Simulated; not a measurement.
KCo2S2 under changes of volume

One of the cells (18.426 Å³/atom); the others are scaled copies at fixed shape and fractional positions:

```
Co K S
1.0
    -1.83670    1.83670    6.82770
     1.83670   -1.83670    6.82770
     1.83670    1.83670   -6.82770
Co K S
2 1 2
Direct
  0.75000 0.25000 0.50000
  0.25000 0.75000 0.50000
  0.00000 0.00000 0.00000
  0.35473 0.35473 0.00000
  0.64527 0.64527 0.00000
```

The cell comes from a database or a generator and needn't be the stable form of this composition.

```yaml
Program: an electronic-structure code
Functional: PBE
Potentials_or_basis: built-in PAW
Cutoff: "420 eV (not typed: the program's choice for these potentials)"
k_mesh: 10 × 10 × 10
Occupations: fermi-dirac, width 0.05 eV
Spin: collinear spin, ferromagnetic start
Starting_moments: "[2.0, 2.0, 0.0, 0.0, 0.0] μB"
```

```csv
volume (Å³/atom),energy over the lowest point (meV/atom),pressure (GPa),moment (μB per cell),largest force (eV/Å)
17.321,?,?,?,?
17.689,0.74,0.8,3.82,0.723
18.058,0.00,-0.2,4.09,0.671
18.426,1.43,-1.1,4.31,0.647
18.795,4.94,-2.0,4.48,0.660
19.163,10.58,-2.9,4.62,0.699
19.532,18.28,-3.8,4.73,0.752
```

Question: What does the run at 17.321 Å³/atom give?

Answer: Energy over the lowest point 4.07 meV/atom; pressure 1.7 GPa; moment 3.44 μB per cell; largest force 0.842 eV/Å.

Worked out: A Birch-Murnaghan fit of order 3 (a polynomial in V^(-2/3)) to the other rows has its minimum at 18.00 Å³/atom with B0 = V·E''(V) = 45 GPa (rough, since the energies scatter) at fixed shape and positions, which overstates the stiffness. It gives 3.58 meV/atom at 17.321 Å³/atom, against the run's 4.07, and -dE/dV = 1.7 GPa, against 1.7. A parabola through the other rows of the moment, of slope 0.869 μB per Å³/atom there, extrapolates to 3.52 μB, against the run's 3.44.

Energies are extrapolated to zero smearing.

Cost: 7 timed runs behind this (PBE single point; inputs of 5 atoms) took 39 to 56 s of wall time each (median 45 s), on 2 threads of Intel Xeon at 2.7 GHz. Launch command: `dft run input.yaml --threads 2 --pin off --max-ram 5120MiB --backend cpu --events-out ev --progress --plain --runs-dir out`. The hosts were shared, so the times are rough. The program was a development build.
